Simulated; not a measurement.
Crystal: TiSeS.

```
CELL_PARAMETERS angstrom
3.48827 0.00000 0.00000
-1.74413 3.02093 0.00000
0.00000 0.00000 6.18189
ATOMIC_POSITIONS crystal
Se 0.66667 0.33333 0.24321
Ti 0.33333 0.66667 0.98598
S 0.00000 0.00000 0.77081
```

The cell comes from a database or a generator and needn't be the stable form of this composition.

Base run:

```yaml
Program: an electronic-structure code
Functional: LDA
Potentials_or_basis: built-in PAW
Cutoff: "420 eV (not typed: the program's choice for these potentials)"
k_mesh: 9 × 9 × 5
Occupations: fermi-dirac, width 0.05 eV
Spin: no spin polarisation
Hubbard_terms: Ti d U = 6 eV
```

Its results: band gap on the k mesh 0.72 eV, indirect (least direct gap 1.02 eV); pressure 0.8 GPa; largest force 0.333 eV/Å.

**Question.** After a change of settings the same cell gave: band gap on the k mesh none (metal or under the smearing width); pressure -3.6 GPa; largest force 0.184 eV/Å. Which change was it?
A. hubbard terms from Ti d U = 6 eV to Ti d U = 3 eV
B. hubbard terms from Ti d U = 6 eV to Ti d U = 2 eV
C. hubbard terms from Ti d U = 6 eV to none; hubbard projectors from ortho-atomic (the default) to none

**Answer.** B.

Caveats: the PAW data sets come from PBE, with cores solved anew for the run's functional, which leaves a small shift of forces and pressure; U without spin polarisation on a metal has little footing (some runs).

Wall-clock times with 3 atoms in the input: LDA+U band structure (7 runs), 13 to 18 s each; LDA band structure, 15 s. They ran on 2 threads of Arm Neoverse V1. Launch command: `dft run input.yaml --threads 2 --pin off --max-ram 5632MiB --backend cpu --events-out ev --progress --plain --runs-dir out`. This isn't a like-for-like benchmark. The hosts were shared, and the program was a development build.
